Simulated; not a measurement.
A crystal relaxed with r2SCAN+rVV10 has space group P-3m1 (No. 164) and a = 3.411 Å, c = 5.741 Å.

| atom | site | x | y | z |
| --- | --- | --- | --- | --- |
| Xx | 1a | 0.0000 | 0.0000 | 0.0000 |
| S | 2d | 0.6667 | 0.3333 | 0.7552 |

The r2SCAN gap is indirect, 0.14 eV (Γ to L), below the direct gap of 0.62 eV at Γ. HSE06 gives an indirect gap of 0.61 eV, from Γ to L; the least direct gap is 1.16 eV at Γ. Meshes: r2SCAN 12×12×4, HSE06 6×6×4.

Question: Which element is Xx?
A. Ti
B. Sn
C. Hf
D. Zr

Answer: A. Xx is Ti: TiS2 (P-3m1) from a database structure. Ti has 6 S at 2.42 Å; S has 3 Ti at 2.42 Å.

The values are computed, spin-unpolarised, and not measurements.

The meshes of the hybrids are coarse, so their gaps aren't converged to the digits shown.

Time and hardware: 6 timed runs behind this took 3.6 to 74 s of wall time each (median 23 s), on 2 threads of AMD EPYC 7R13 (Zen 3), plus one NVIDIA H100 GPU for one of the runs. Shared hosts; development build.
